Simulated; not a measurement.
# EuCuP (P6_3/mmc): the equilibrium volume, part 2 of 2

At what volume is EuCuP (P6_3/mmc) free of pressure?

DFT PBEsol, scalar-relativistic, plane waves, PAW.

**3. Relaxing cell and atoms**

Input file input.yaml:

```yaml
crystal:
  lattice:
    - [4.05279571, 0.0, 0.0]
    - [-2.02639785, 3.50982404, 0.0]
    - [0.0, 0.0, 8.31693253]
  atoms:
    - { symbol: Cu, position: [0.6666666667, 0.3333333333, 0.25] }
    - { symbol: Cu, position: [0.3333333333, 0.6666666667, 0.75] }
    - { symbol: Eu, position: [0.0, 0.0, 0.0], spin: 7.39 }
    - { symbol: Eu, position: [0.0, 0.0, 0.5], spin: 7.39 }
    - { symbol: P, position: [0.6666666667, 0.3333333333, 0.75] }
    - { symbol: P, position: [0.3333333333, 0.6666666667, 0.25] }
basis:
  ecutwfc: 420
kpoints:
  mp_grid: { grid: [9, 9, 4] }
hamiltonian:
  xc: pbesol
scf:
  occupations: { method: gaussian, width: 0.05 }
  lower_state_search: "off"
output:
  forces: true
  stress: true
  eigenvalues: true
  populations: true
  hubbard: { sites: [{ species: Eu, l: f }] }
  write_density: true
  write_potential: true
  elf: true
  volumetric_format: npy
magnetization:
  spin_polarized: true
relax:
  adjacent_minimum: "off"
  f_tol: 0.005
  max_steps: 80
  cell: { stress_tol: 0.05 }
```

On the command line:

```
dft run input.yaml --threads 8 --pin off --max-ram 14336MiB --backend cpu --events-out ev --progress --plain --runs-dir out
```

The log of the run:

```text
Warning: RAYON_NUM_THREADS=8 ignored (pool sized by the plan → 8); use --threads N
Eu: projections on atomic orbitals take those of the free atom [Kr 4d10] 4f7 5s2 5p6 5d0 6s2, of charge +0.00 (hamiltonian.pseudopotentials.projection_atoms); the dataset's partial waves leave at most 1.0e-3 of an orbital's norm unspanned inside its sphere
Engine: dft, aarch64-unknown-linux-gnu
Pseudopotentials: kind: paw
Pseudopotential: Cu, paw, valence charge 19, recommended cutoff 420 eV (normal), Cu.paw
Pseudopotential: Eu, paw, valence charge 17, recommended cutoff 420 eV (normal), Eu.paw
Pseudopotential: P, paw, valence charge 5, recommended cutoff 420 eV (normal), P.paw
Functional definition: PBEsol
  exchange = pbesol_x
  correlation = pbesol_c
Crystal: 6 atoms, lattice volume = 118.305 Å³
Basis set: ecut = 420 eV, 2307 PW (Γ), exchange–correlation on 60×60×120 points (8 copies of the dense FFT grid, shifted against one another)
Bands: 59, of which v1, the nominal top of the filled ones, is band 41 counted from 1 (40 counted from 0)
Symmetry: 24 space group operations
Space group: P63/mmc (ITA 194), of the structure as read, at distance tolerance 4.9e-5 Å
Magnetic group: BNS 194.263 (UNI 1493), of the structure as read, at distance tolerance 4.9e-5 Å
k-points: 36 of 324
Non-local potential: Cu, projectors of the file, l = 0: 3, l = 1: 2, l = 2: 3, l = 3: 1
Non-local potential: Eu, projectors of the file, l = 0: 3, l = 1: 2, l = 2: 2, l = 3: 3
Non-local potential: P, projectors of the file, l = 0: 2, l = 1: 2, l = 2: 2
PAW form: soft (Blöchl's): semilocal exchange-correlation on the pseudo side does not see the compensation charge
PAW frozen core: Cu, regenerated for the run's functional, and the local potential with it (the file was generated under x = pbe(κ = 0.804, μ = 0.2195149727645171), c = pbe(β = 0.06672455060314922))
PAW frozen core: Eu, regenerated for the run's functional, and the local potential with it (the file was generated under x = pbe(κ = 0.804, μ = 0.2195149727645171), c = pbe(β = 0.06672455060314922))
PAW frozen core: P, regenerated for the run's functional, and the local potential with it (the file was generated under x = pbe(κ = 0.804, μ = 0.2195149727645171), c = pbe(β = 0.06672455060314922))
PAW one-centre angular grid: Cu, 590 points (default); XC on 64 Gauss nodes
PAW one-centre angular grid: Eu, 590 points (default); XC on 64 Gauss nodes
PAW one-centre angular grid: P, 110 points (default); XC on 64 Gauss nodes
Initial density: superposition of atomic densities (chi_scale 0.1, normalization cell)
Starting moments: Σ|m| = 14.78 μB on 2 of 6 sites
Initial wavefunctions: pseudopotential atomic-orbital guess
Functional: x = pbesol(κ = 0.804, μ = 0.12345679012345678), c = pbesol(β = 0.046)
SCF iter   1: F=—  HF=-31994.713833 eV  |F-HF|=—  |Δ(HF+E_count)|=         —  Δρ=3.06e-1 (↑3.06e-1 ↓2.34e-1)  dr2=1.02e2  dr2_m=5.19e1  M=14.776 μB ∫|m|=15.683 μB  β_m=1.00  ethr=3.10e-3  ⟨swp⟩=6.4  Hψ=15918  notcnv=0  defer=9
preconditioner: auto → Kerker (q_TF=auto, 2.567 Å⁻¹)  [metal: Δε(μ)=0.017 eV  Ē_g=8.585 eV  σ=0.050 eV  W_gap=0.18  n_scr=36 (ndim 8)  ℏωp=26.9 eV  f_vac=0.000  D(μ)=4.54/eV (n_scr^D=36)]
spin=Collinear: Kerker preconditioning applied to the charge; magnetization (m = ρ↑ − ρ↓) channel mixes plain (no charge-response kernel on spin).
SCF iter   2: F=—  HF=-31981.459218 eV  |F-HF|=—  |Δ(HF+E_count)|=    1.33e1  Δρ=9.48e-2 (↑9.48e-2 ↓6.77e-2)  dr2=1.87e1  dr2_m=2.84e-1  M=13.765 μB ∫|m|=13.979 μB  β_m=0.30  ethr=3.10e-3  ⟨swp⟩=4.0  Hψ=12566  notcnv=0  defer=348
SCF iter   3: F=—  HF=-31985.370596 eV  |F-HF|=—  |Δ(HF+E_count)|=    3.91e0  Δρ=6.37e-2 (↑6.37e-2 ↓1.77e-2)  dr2=2.62e0  dr2_m=1.56e0  M=14.045 μB ∫|m|=14.596 μB  β_m=1.00  ethr=3.10e-3  ⟨swp⟩=3.2  Hψ=9963  notcnv=0  defer=377
SCF iter   4: F=—  HF=-31988.082889 eV  |F-HF|=—  |Δ(HF+E_count)|=    2.71e0  Δρ=3.28e-2 (↑3.28e-2 ↓9.74e-3)  dr2=1.53e0  dr2_m=2.28e-1  M=14.037 μB ∫|m|=14.422 μB  β_m=1.00  ethr=3.10e-3  ⟨swp⟩=2.5  Hψ=6172  notcnv=0  defer=396
SCF iter   5: F=—  HF=-31991.595734 eV  |F-HF|=—  |Δ(HF+E_count)|=    3.51e0  Δρ=1.77e-1 (↑1.77e-1 ↓1.12e-2)  dr2=3.35e1  dr2_m=8.55e0  M=11.417 μB ∫|m|=11.605 μB  β_m=0.30  ethr=1.86e-3  ⟨swp⟩=4.5  Hψ=11665  notcnv=0  defer=391
SCF iter   6: F=—  HF=-31991.019093 eV  |F-HF|=—  |Δ(HF+E_count)|=   5.77e-1  Δρ=3.27e-2 (↑3.27e-2 ↓1.96e-2)  dr2=7.11e-1  dr2_m=5.85e-1  M=14.020 μB ∫|m|=14.322 μB  β_m=1.00  ethr=1.86e-3  ⟨swp⟩=3.8  Hψ=10093  notcnv=0  defer=357
SCF iter   7: F=—  HF=-31991.558176 eV  |F-HF|=—  |Δ(HF+E_count)|=   5.39e-1  Δρ=3.57e-2 (↑3.57e-2 ↓7.47e-3)  dr2=1.54e0  dr2_m=2.98e-1  M=14.045 μB ∫|m|=14.438 μB  β_m=1.00  ethr=8.67e-4  ⟨swp⟩=3.1  Hψ=7666  notcnv=0  defer=373
SCF iter   8: F=—  HF=-31992.007677 eV  |F-HF|=—  |Δ(HF+E_count)|=   4.50e-1  Δρ=2.78e-2 (↑2.78e-2 ↓6.22e-3)  dr2=1.00e0  dr2_m=1.70e-1  M=14.037 μB ∫|m|=14.381 μB  β_m=0.30  ethr=8.67e-4  ⟨swp⟩=2.6  Hψ=5483  notcnv=0  defer=373
Mixer restart at iter 8: flushing history
spin-set hold released at iteration 8 (site moments contracting): the magnetisation degrees of freedom join the quasi-Newton model from the next iteration; the mixer history was flushed
SCF iter   9: F=—  HF=-31992.088352 eV  |F-HF|=—  |Δ(HF+E_count)|=   8.07e-2  Δρ=2.81e-2 (↑2.81e-2 ↓3.51e-3)  dr2=6.90e-1  dr2_m=2.57e-1  M=13.799 μB ∫|m|=14.018 μB  β_m=0.26  ethr=8.67e-4  ⟨swp⟩=3.7  Hψ=7722  notcnv=0  defer=375
SCF iter  10: F=—  HF=-31992.094566 eV  |F-HF|=—  |Δ(HF+E_count)|=   6.21e-3  Δρ=1.19e-2 (↑1.19e-2 ↓3.47e-3)  dr2=2.23e-1  dr2_m=2.83e-2  M=14.037 μB ∫|m|=14.345 μB  β_m=0.34  ethr=8.42e-4  ⟨swp⟩=2.9  Hψ=6690  notcnv=0  defer=357
SCF iter  11: F=—  HF=-31992.170336 eV  |F-HF|=—  |Δ(HF+E_count)|=   7.58e-2  Δρ=5.14e-3 (↑5.14e-3 ↓4.23e-3)  dr2=7.08e-2  dr2_m=2.12e-3  M=14.029 μB ∫|m|=14.317 μB  β_m=0.28  ethr=2.71e-4  ⟨swp⟩=2.7  Hψ=6632  notcnv=0  defer=353
SCF iter  12: F=—  HF=-31992.191395 eV  |F-HF|=—  |Δ(HF+E_count)|=   2.11e-2  Δρ=5.34e-3 (↑5.34e-3 ↓1.34e-3)  dr2=2.13e-2  dr2_m=1.08e-2  M=14.010 μB ∫|m|=14.296 μB  β_m=0.64  ethr=8.63e-5  ⟨swp⟩=2.6  Hψ=7165  notcnv=0  defer=350
SCF iter  13: F=—  HF=-31992.195056 eV  |F-HF|=—  |Δ(HF+E_count)|=   3.66e-3  Δρ=4.07e-3 (↑4.07e-3 ↓4.66e-4)  dr2=1.43e-2  dr2_m=5.26e-3  M=14.023 μB ∫|m|=14.325 μB  β_m=0.82  ethr=2.60e-5  ⟨swp⟩=1.8  Hψ=4969  notcnv=0  defer=350
SCF iter  14: F=—  HF=-31992.194584 eV  |F-HF|=—  |Δ(HF+E_count)|=   4.72e-4  Δρ=2.97e-4 (↑2.97e-4 ↓1.12e-4)  dr2=1.05e-4  dr2_m=2.11e-5  M=14.035 μB ∫|m|=14.363 μB  β_m=0.81  ethr=1.74e-5  ⟨swp⟩=2.4  Hψ=5252  notcnv=0  defer=350
SCF iter  15: F=—  HF=-31992.194587 eV  |F-HF|=—  |Δ(HF+E_count)|=   3.48e-6  Δρ=2.37e-4 (↑2.37e-4 ↓6.15e-5)  dr2=7.41e-5  dr2_m=1.47e-5  M=14.035 μB ∫|m|=14.367 μB  β_m=0.91  ethr=1.28e-7  ⟨swp⟩=2.1  Hψ=5949  notcnv=0  defer=350
SCF iter  16: F=—  HF=-31992.194588 eV  |F-HF|=—  |Δ(HF+E_count)|=   7.88e-7  Δρ=9.45e-5 (↑9.45e-5 ↓3.92e-5)  dr2=1.50e-5  dr2_m=2.26e-6  M=14.035 μB ∫|m|=14.366 μB  β_m=0.86  ethr=9.04e-8  ⟨swp⟩=1.0  Hψ=4073  notcnv=0  defer=350
SCF iter  17: F=—  HF=-31992.194586 eV  |F-HF|=—  |Δ(HF+E_count)|=   1.73e-6  Δρ=5.60e-5 (↑5.60e-5 ↓1.31e-5)  dr2=4.93e-6  dr2_m=7.97e-7  M=14.035 μB ∫|m|=14.367 μB  β_m=0.93  ethr=1.83e-8  ⟨swp⟩=2.0  Hψ=4523  notcnv=0  defer=350
SCF iter  18: F=—  HF=-31992.194587 eV  |F-HF|=—  |Δ(HF+E_count)|=   2.38e-7  Δρ=7.73e-5 (↑7.73e-5 ↓4.59e-6)  dr2=6.43e-6  dr2_m=1.58e-6  M=14.035 μB ∫|m|=14.367 μB  β_m=0.93  ethr=6.01e-9  ⟨swp⟩=1.7  Hψ=5348  notcnv=0  defer=350
SCF iter  19: F=—  HF=-31992.194586 eV  |F-HF|=—  |Δ(HF+E_count)|=   6.38e-7  Δρ=7.04e-6 (↑7.04e-6 ↓6.63e-6)  dr2=1.41e-7  dr2_m=3.55e-9  M=14.035 μB ∫|m|=14.367 μB  β_m=0.85  ethr=6.01e-9  ⟨swp⟩=1.5  Hψ=4419  notcnv=0  defer=350
iter 20 did not close the SCF: its close was put off until two iterations running show no level that it waits for move by more than its bar (scf_convergence_deferred on its scf_iter line)
SCF iter  20: F=-31992.194586 eV  HF=-31992.194586 eV  |F-HF|=4.57e-8  |Δ(HF+E_count)|=   1.97e-8  Δρ=5.52e-6 (↑5.52e-6 ↓8.77e-7)  dr2=4.26e-8  dr2_m=7.07e-9  M=14.035 μB ∫|m|=14.367 μB  β_m=0.88  ethr=1.22e-10  ⟨swp⟩=18.1  Hψ=32499  notcnv=0
iter 21 did not close the SCF: its close was put off until two iterations running show no level that it waits for move by more than its bar (scf_convergence_deferred on its scf_iter line)
SCF iter  21: F=-31992.194586 eV  HF=-31992.194586 eV  |F-HF|=2.38e-9  |Δ(HF+E_count)|=   3.31e-9  Δρ=1.58e-6 (↑1.58e-6 ↓2.83e-7)  dr2=2.66e-9  dr2_m=6.60e-10  M=14.035 μB ∫|m|=14.367 μB  β_m=0.94  ethr=5.20e-11  ⟨swp⟩=6.7  Hψ=23051  notcnv=0
SCF iter  22: F=-31992.194586 eV  HF=-31992.194586 eV  |F-HF|=5.86e-10  |Δ(HF+E_count)|=  6.18e-11  Δρ=5.86e-7 (↑5.86e-7 ↓2.31e-7)  dr2=4.89e-10  dr2_m=8.11e-11  M=14.035 μB ∫|m|=14.367 μB  ethr=3.24e-12  ⟨swp⟩=5.9  Hψ=20453  notcnv=0
SCF 1 converged in 22 iterations: F = -31992.194586 eV  dr2 = 4.89e-10
relax step   1: F+E_penalty+E_count = -31992.19458598 eV  Δ(F+E_penalty+E_count) = +0.000e0 eV  max|allowed force component| = 2.251e-16 eV/Å  Δτ_max = 0.0000 Å  P = -4.821 GPa  Ω = 118.305 Å³  (22 SCF iters, dr2 threshold 1.00e-7 eV, accepted)
[... 24 lines left out ...]
relax step   2: F+E_penalty+E_count = -31992.30799966 eV  Δ(F+E_penalty+E_count) = -1.134e-1 eV  max|allowed force component| = 1.634e-16 eV/Å  Δτ_max = 0.0000 Å  P = +0.271 GPa  Ω = 109.959 Å³  energy of the carried Pulay correction = +3.784e-3 eV  (13 SCF iters, dr2 threshold 6.00e-7 eV, accepted)
[... 13 lines left out ...]
relax step   3: F+E_penalty+E_count = -31992.31673621 eV  Δ(F+E_penalty+E_count) = -8.737e-3 eV  max|allowed force component| = 2.251e-16 eV/Å  Δτ_max = 0.0000 Å  P = -0.216 GPa  Ω = 110.976 Å³  energy of the carried Pulay correction = +3.351e-3 eV  (8 SCF iters, dr2 threshold 6.00e-7 eV, accepted)
[... 12 lines left out ...]
relax step   4: F+E_penalty+E_count = -31992.31728647 eV  Δ(F+E_penalty+E_count) = -5.503e-4 eV  max|allowed force component| = 2.313e-16 eV/Å  Δτ_max = 0.0000 Å  P = +0.007 GPa  Ω = 110.781 Å³  energy of the carried Pulay correction = +3.456e-3 eV  (7 SCF iters, dr2 threshold 2.86e-7 eV, accepted)
[... 15 lines left out ...]
relax step   5: F+E_penalty+E_count = -31992.31396281 eV  Δ(F+E_penalty+E_count) = +3.324e-3 eV  max|allowed force component| = 2.128e-16 eV/Å  Δτ_max = 0.0000 Å  P = +0.000 GPa  Ω = 110.781 Å³  stress off target by 1.19e-3 GPa  SCF on the basis re-selected at this cell (its energy is not comparable with the rows above)  (9 SCF iters)
basis re-selected at this cell: Δ(F+E_penalty+E_count) = +3.324e-3 eV, ΔP = -0.007 GPa vs the last step (what re-selecting the basis moved, of the pressure what is left beyond the Pulay correction that the steps carried, after the strain that the cell walked since its last selection, with what the two solves' SCF thresholds leave and, on support functions, any second-order correction that the steps lacked; it is no measure of the basis error at this ecutwfc). The dense FFT grid was sized anew with the basis: this SCF ran on 27×27×54 points, the steps before it on 30×30×60, so part of this shift can come from that change (see relax.cell in the input reference). This SCF's stress stands 1.19e-3 GPa from its target on what of the cell is left free (relax.cell.stress_tol is 5.00e-2 GPa) and its largest allowed force component is 2.13e-16 eV/Å (relax.f_tol is 5.00e-3 eV/Å): within both
SCF converged after 9 iterations
Magnetization: 14.0280 μB (48.0140 up, 33.9860 down)
Absolute magnetization: 14.3313 μB (∫|ρ↑−ρ↓|, with the PAW one-centre terms)
Spin contamination: 0.0708 ħ² per cell (⟨S²⟩ above its minimum at these occupations)
Per-site moments (μB) at R_I (Å): [(0.0006367759227307668, 0.9493905106732647), (0.0006367759227301556, 0.9493905106732647), (6.689979770963926, 1.2611200524442834), (6.689979770963926, 1.261120052444283), (-0.049755894348223306, 0.9493905106732647), (-0.04975589434822342, 0.9493905106732647)]
Free energy (F): -31992.313963 eV
Harris-Foulkes:  -31992.313963 eV  (|F-HF|=2.91e-11)
Internal energy: -31992.310039 eV  (E = F + TS)
E sigma→0 (E₀):  -31992.312001 eV
Entropy (-TS):   -0.003924 eV (-0.654 meV/atom)
Fermi energy:    13.449855 eV
--- Per-component energies (eV) ---
  E_band       = -735.959548
  E_kinetic    = 1463.435502
  E_local      = -13968.886764  (includes V_loc(G=0)·N_el)
  E_nonlocal   = 1775.170692
  E_hartree    = 6052.799463
  E_xc         = -662.976409
  E_vxc        = -771.270033  (∫ρ·V_xc dr)
  E_paw        = -16920.584106  (= ΣΔE_a)
  E_vpaw       = -1340.008469  (= ΣTr[D̂ρ^β])
  E_aug_tail   = 0.000501  (compensation charges beyond the density's cutoff)
  E_ewald      = -9732.947177
  E_core_change = 1.678259  (= ΣΔE_core)
  E_smearing   = -0.003924  (= −TS)
  E_closure    = -0.000000  (closes the sum)
  Σ components = -31992.313963   (vs F -31992.313963, Δ=0.00e0)
--- Forces (eV/Å), atoms counted from 1 ---
  atom   1  Cu    -0.00000000     0.00000000    -0.00000000
  atom   2  Cu     0.00000000    -0.00000000     0.00000000
  atom   3  Eu     0.00000000    -0.00000000     0.00000000
  atom   4  Eu     0.00000000     0.00000000    -0.00000000
  atom   5  P     -0.00000000     0.00000000    -0.00000000
  atom   6  P      0.00000000    -0.00000000     0.00000000
  max |Σ_I F_I| component: 1.11e-16 eV/Å
--- Stress (GPa, compression-positive) ---
        0.000061       0.000000       0.000000
        0.000000       0.000061       0.000000
        0.000000       0.000000       0.001192
  P = ⅓ Tr σ = 0.0004 GPa (0.004 kbar)
--- Band table (eV; the first three rows and the last of 72) ---
  k-point 0 ↑: bands = ["-99.5094", "-99.5093", "-57.0366", "-57.0366", "-57.0366", "-57.0366", "-57.0223", "-57.0223", "-27.6247", "-27.6156", "-6.6794", "-6.3607", "-6.2694", "-6.2694", "-6.2451", "-6.2451", "1.6955", "2.7211", "8.2874", "8.5350", "8.5350", "8.7996", "8.7996", "9.4692", "9.7995", "9.7995", "10.0005", "10.0005", "10.1197", "11.5182", "12.6485", "12.6485", "12.7197", "12.7197", "12.8847", "13.0154", "13.1188", "13.1255", "13.1255", "13.1638", "13.1638", "13.2128", "13.2128", "13.2182", "13.2190", "13.5432", "13.5536", "14.3201", "14.3201", "14.9055", "14.9055", "14.9861", "15.4541", "15.4541", "15.6563", "17.0571", "17.6088", "17.6088", "18.4733"]
[... 3 lines left out ...]
--- Relaxed structure (4 steps of the walk, 4 accepted, 1 SCFs on fresh bases) ---
  F+E_penalty+E_count = -31992.31396281 eV   max|allowed force component| = 2.128e-16 eV/Å   (the final SCF, on the basis selected at the relaxed cell)
  cell:  # Å, volume = 110.7809 Å³
    - [3.9864063047511693, -2.8394628759500878e-9, 0.0]
    - [-1.9932031499165372, 3.452329131140695, 0.0]
    - [0.0, 0.0, 8.049544697917787]
  atoms:
    - { symbol: Cu, position: [0.6666666666666665, 0.33333333333333326, 0.25] }
    - { symbol: Cu, position: [0.3333333333333333, 0.6666666666666666, 0.7499999999999999] }
    - { symbol: Eu, position: [2.782000238828434e-34, -1.520426897648319e-34, -2.0101331612415307e-37] }
    - { symbol: Eu, position: [-7.20915428485196e-36, -1.4518362127805666e-34, 0.5] }
    - { symbol: P, position: [0.6666666666666665, 0.33333333333333326, 0.7499999999999999] }
    - { symbol: P, position: [0.3333333333333333, 0.6666666666666666, 0.25] }
--- Löwdin populations: 6 sites ---
  site symbol       q [e]    m [muB]
     0     Cu     18.2973    -0.0036
     1     Cu     18.2973    -0.0036
     2     Eu     17.1953     7.0824
     3     Eu     17.1953     7.0824
     4      P      5.3299    -0.1032
     5      P      5.3299    -0.1032
  spilling = 0.004330 (of n_electrons = 82.000000)
--- Occupation matrices: 2 shells (Löwdin-built; ε = 2.00e-2, provisional) ---
  Eu2 f_4F: site group D3d (-3m)
  Eu2 f_4F up     Tr n = 6.7196  λ = 0.938 0.939 0.939 0.969 0.975 0.975 0.985  [3× y(3x2-y2) 0.30 Eu(0.67) | 4× x(x2-3y2) 0.25 Eu(0.50)]
  Eu2 f_4F dn     Tr n = 0.0446  λ = 0.003 0.004 0.006 0.006 0.006 0.010 0.010  [7× z3 0.14 Eu(0.57)]
  Eu3 f_4F: site group D3d (-3m)
  Eu3 f_4F up     Tr n = 6.7196  λ = 0.938 0.939 0.939 0.969 0.975 0.975 0.985  [3× y(3x2-y2) 0.30 Eu(0.67) | 4× x(x2-3y2) 0.25 Eu(0.50)]
  Eu3 f_4F dn     Tr n = 0.0446  λ = 0.003 0.004 0.006 0.006 0.006 0.010 0.010  [7× z3 0.14 Eu(0.57)]
  Tr n, λ and their labels are of the run-group-symmetrised matrices; stabiliser: 24 of 48 elements of G0×{1,Θ} (closed), max defect 5.4e-15 at τ = 4.2e-3
```

It took 37 s on 8 threads of Arm Neoverse V1, shared host; peak memory 0.78 GiB.

Step by step:

| step | energy from step 1 (meV/atom) | largest force component (eV/Å) | pressure (GPa) | volume (Å³/atom) |
| --- | --- | --- | --- | --- |
| 1 | 0.0 | 0.000 | -4.82 | 19.718 |
| 2 | -18.9 | 0.000 | 0.27 | 18.327 |
| 3 | -20.4 | 0.000 | -0.22 | 18.496 |
| 4 | -20.5 | 0.000 | 0.01 | 18.463 |
| 5 | -19.9 | 0.000 | 0.00 | 18.463 |

Step 1 is the start. Step 5 repeats the geometry before it on a plane-wave basis chosen anew for the final cell, which shifts the energy by +0.6 meV/atom.

In short: volume 18.463 Å³/atom, pressure 0.00 GPa, no gap, moments in the atoms' spheres Eu 6.69 μB.

**4. The cell, before and after**

How the cell compares, before and after:

| cell as typed | before | after | change |
| --- | --- | --- | --- |
| a (Å) | 4.053 | 3.986 | -1.6 % |
| b (Å) | 4.053 | 3.986 | -1.6 % |
| c (Å) | 8.317 | 8.050 | -3.2 % |
| volume (Å³/atom) | 19.718 | 18.463 | -6.4 % |
| shortest distance (Å) | 2.340 | 2.302 | -1.6 % |
| space group | P6_3/mmc | P6_3/mmc | same |

**5. What came out**

What follows sums up all 2 parts. Changes of volume or cell count from the first structure of part 1.

```
               quantity                                                                       value
                 volume                                                              18.463 Å³/atom
               pressure                                                                    0.00 GPa
      conventional cell  a = 3.986 Å, b = 3.986 Å, c = 8.050 Å, α = 90.00°, β = 90.00°, γ = 120.00°
        gap on the mesh                                                                none (metal)
spin moments in spheres                                                                  Eu 6.69 μB
```

**Reading.** From the first run shown, the volume went from 19.72 to 18.46 Å³/atom (-6.4 %) in 2 runs, where the pressure is zero within 0.01 GPa. No U acts on the 4f shell, so its levels can lie too near the Fermi level. Spin–orbit coupling is left out, though the cell holds Eu; it splits the 4f levels.
